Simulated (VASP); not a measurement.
TiTe:

```
Ti Te
1.0
     3.84200    0.00000    0.00000
    -1.92100    3.32727    0.00000
     0.00000    0.00000    6.40300
Ti Te
2 2
Direct
  0.00000 0.00000 0.00000
  0.00000 0.00000 0.50000
  0.33333 0.66667 0.25000
  0.66667 0.33333 0.75000
```

```yaml
Program: VASP 6.6.1
Task: relaxation of cell and atoms
Functional: PBE
Potentials_or_basis: VASP PAW PBE potentials, release 64 (Ti_sv, Te)
Cutoff: 600 eV
k_mesh: 6 × 6 × 4
Occupations: gaussian, width 0.1 eV
Spin: no spin polarisation
```

At the start: pressure 7.9 GPa; volume 20.46 Å³/atom.

Question: How do energy, volume and symmetry change on relaxing?

Answer: Over 10 steps the energy falls by 85.3 meV/atom and the volume is 21.39 Å³/atom (+4.5 %); space group P6_3/mmc (No. 194, to 0.05 Å).

The path:
| step | energy change (eV) | largest force (eV/Å) | pressure (GPa) | volume (Å³) |
| --- | --- | --- | --- | --- |
| 1 | 0.0000 | 0.0000 | 7.90 | 81.85 |
| 2 | -0.0905 | 0.0000 | -4.80 | 94.36 |
| 3 | -0.1778 | 0.0000 | -0.55 | 88.78 |
| 4 | -0.2147 | 0.0000 | -0.57 | 88.47 |
| 5 | -0.2936 | 0.0000 | -0.75 | 87.64 |
| 6 | -0.3245 | 0.0000 | -0.64 | 85.49 |
| 7 | -0.3381 | 0.0000 | -0.81 | 86.52 |
| 8 | -0.3391 | 0.0000 | -0.79 | 86.37 |
| 9 | -0.3325 | 0.0000 | 1.72 | 83.91 |
| 10 | -0.3411 | 0.0000 | -0.09 | 85.56 |

Final structure:
```
CELL_PARAMETERS angstrom
3.68898 0.00000 0.00000
-1.84449 3.19475 0.00000
0.00000 0.00000 7.26015
ATOMIC_POSITIONS crystal
Ti 0.00000 0.00000 0.00000
Ti 0.00000 0.00000 0.50000
Te 0.33333 0.66667 0.25000
Te 0.66667 0.33333 0.75000
```

Run time: the PBE cell relaxation behind this (4 atoms in its input) took 35 min on one MPI rank of AMD EPYC 7R13 (Zen 3). Command: `mpirun -np 1 vasp_std > vasp.out`. The host was shared with other jobs.
